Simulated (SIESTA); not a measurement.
## MnPt3: single point with PBE

MnPt3:

```
CELL_PARAMETERS angstrom
3.90000 0.00000 0.00000
0.00000 3.90000 0.00000
0.00000 0.00000 3.90000
ATOMIC_POSITIONS crystal
Pt 0.50508 0.49345 0.00350
Pt 0.50341 0.98534 0.50385
Pt 0.99407 0.50138 0.50788
Mn 0.99933 0.99459 0.01208
```

The cell isn't the ideal one: atoms moved at random, drawn with an rms of 0.05 Å.

| Item | Value |
| --- | --- |
| Program | SIESTA 5.4.2 |
| Task | single point |
| Functional | PBE |
| Potentials or basis | PseudoDojo 0.4 standard (PBE files) |
| Basis | DZP (energy shift 0.003 Ry; two zetas on semicore shells) |
| Grid cutoff | 800 Ry |
| Energy shift | 0.003 Ry |
| k mesh | 7 × 7 × 7 |
| Occupations | fermi-dirac, width 0.05 eV |
| Spin | collinear spin, ferromagnetic start |
| Starting moments | [0.0, 0.0, 0.0, 4.0] μB |

The pressure is 6.8 GPa. The largest force is 0.989 eV/Å, the band gap on the k mesh is none (metal or under the smearing width) and the net moment is 4.23 μB per cell. The site moments are Pt +0.03; Mn +4.13 μB.

Forces on the atoms (eV/Å):
```
Pt  -0.481 -0.303  0.159
Pt  -0.414  0.863  0.105
Pt   0.731 -0.662 -0.074
Mn   0.166  0.105 -0.188
```

Stress tensor (GPa, compression positive):
```
 6.90 -0.27 -0.13
-0.27  6.76 -0.07
-0.13 -0.07  6.75
```

Levels at points of the mesh, in eV from the Fermi level:
Spin up:
```tsv
k point	band 34	band 35	band 36	band 37	band 38	band 39	band 40	band 41
(0.00, 0.00, 0.00)	0.07	0.51	0.51	0.52	1.90	1.90	1.92	9.58
```
Spin down:
| k point | band 29 | band 30 | band 31 | band 32 | band 33 | band 34 | band 35 | band 36 |
| --- | --- | --- | --- | --- | --- | --- | --- | --- |
| (0.00, 0.00, 0.00) | 0.21 | 0.65 | 0.66 | 0.66 | 2.04 | 2.08 | 2.09 | 2.33 |

It took 6.5 min on 1 thread of Intel(R) Xeon(R) Platinum 8375C CPU @ 2.90GHz (Ice Lake), on a shared host, peak memory 0.5 GiB.

Caveat: short orbitals over semicore shells can move pressures by several GPa; the basis of atomic orbitals isn't converged, which shifts pressures, moduli and gaps. The run has no spin-orbit coupling, so splittings on Pt are missing.
